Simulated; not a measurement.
Crystal: BaFeO3.

```
Ba Fe O
1.0
     4.02000    0.00000    0.00000
     0.00000    4.02000    0.00000
     0.00000    0.00000    4.02000
Ba Fe O
1 1 3
Direct
  0.00000 0.00000 0.00000
  0.50000 0.50000 0.50000
  0.50000 0.00000 0.50000
  0.00000 0.50000 0.50000
  0.50000 0.50000 0.00000
```

Base run:

```yaml
Program: an electronic-structure code
Functional: PBEsol
Potentials_or_basis: built-in PAW
Cutoff: "420 eV (not typed: the program's choice for these potentials)"
k_mesh: 6 × 6 × 6
Occupations: fermi-dirac, width 0.05 eV
Spin: collinear spin, ferromagnetic start
Starting_moments: "[0.0, 6.0, 0.0, 0.0, 0.0] μB"
Fixed_moment: 6 μB
```

Its results: pressure 2.0 GPa; site moments Ba +0.01; Fe +3.79; O +0.57 μB.

Problem. After a change of settings the same cell gave: pressure -16.2 GPa; site moments Ba +0.00; Fe +1.96; O +0.02 μB. Which change was it?
A. fixed moment from 6 μB to 2.2 μB; moments at the start from [0.0, 6.0, 0.0, 0.0, 0.0] to [0.0, 2.2, 0.0, 0.0, 0.0]
B. fixed moment from 6 μB to 3.8 μB; moments at the start from [0.0, 6.0, 0.0, 0.0, 0.0] to [0.0, 3.8, 0.0, 0.0, 0.0]
C. fixed moment from 6 μB to 4.5 μB; moments at the start from [0.0, 6.0, 0.0, 0.0, 0.0] to [0.0, 4.5, 0.0, 0.0, 0.0]
D. fixed moment from 6 μB to 1.5 μB; moments at the start from [0.0, 6.0, 0.0, 0.0, 0.0] to [0.0, 1.5, 0.0, 0.0, 0.0]

Solution. A.

Caveats: the total moment is fixed, so each spin has its own Fermi level; a cell with one magnetic atom can't hold antiferromagnetic order, which such compounds often take; the PAW data sets come from PBE, with cores solved anew for the run's functional, which leaves a small shift of forces and pressure; the thresholds are loose for stress.

Cost: 7 timed runs behind this (PBEsol single point; inputs of 5 atoms) needed 1.1 to 1.7 s of wall time each (median 1.4 s), on 2 threads of AMD EPYC 9R45 (Zen 5). Launch command: `dft run input.yaml --threads 2 --pin off --max-ram 5632MiB --backend cpu --events-out ev --progress --plain --runs-dir out`. The hosts were shared with other jobs. The program was a development build.
